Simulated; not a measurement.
Level of theory: DFT PBE, scalar-relativistic, plane waves, PAW. All cells share a 420 eV cutoff and Γ-centred k meshes spaced at most about 0.3 Å⁻¹ (about 0.25 or finer for metals, 2π included). No spin polarisation in the final relaxations.

All energies are static (0 K, no zero-point motion).

Two relaxed structures of K2Sn2O3:

A. Space group R-3m (No. 166), trigonal, a = 6.137 Å, c = 14.446 Å. K on its first site is surrounded by 6 O at 2.99 Å and 2 Sn at 3.48 Å; around K on its second site lie 6 O at 3.07 Å and 8 Sn at 3.70–3.75 Å; Sn is surrounded by 3 O at 2.07 Å, 1 K at 3.48 Å and 7 K at 3.70–3.79 Å; O is surrounded by 2 Sn at 2.07 Å, 4 K at 2.99–3.07 Å and 4 O at 3.07 Å.

B. Space group P-3m1 (No. 164), trigonal, a = 4.044 Å, c = 13.323 Å. K is surrounded by 1 O at 2.21 Å; around Sn lie 1 O at 2.12 Å and 3 O at 2.40 Å; O on a site of symmetry 3m has 1 Sn at 2.12 Å and 3 Sn at 2.40 Å; around O on a site of symmetry -3m lie 2 K at 2.21 Å.

Question: Which is lower in energy, and by how much?

Answer: A is lower, by 0.75 eV/atom. A has space group R-3m (No. 166), 22.4 Å³/atom and a gap of 1.24 eV on its mesh; B has space group P-3m1 (No. 164), 27.0 Å³/atom and no gap. Counting O atoms around K and Sn (those within 1.25 times the shortest such distance or 1.15 times the sum of covalent radii, 1.27 where that leaves under three; a plus sign parts nearer from farther groups), A has K 6, Sn 3 and B has K 1, Sn 1+3. The denser one is the lower, and pressure would at first widen the difference. Origin: A is a cell as deposited in COD, relaxed; B was invented.

Kohn–Sham gaps at this level usually fall short of measured ones. Cells relaxed within their symmetry can be saddle points.

Of two of the runs behind this (PBE cell relaxation; inputs of 7 atoms), the shorter needed 57 s of wall time and the longer 3.3 min, on one thread of Arm Neoverse V2. Launch command: `dft run input.yaml --threads 1 --pin off --max-ram 2560MiB --backend cpu --events-out ev --progress --plain --runs-dir out`. The hosts were shared, and the program was a development build.
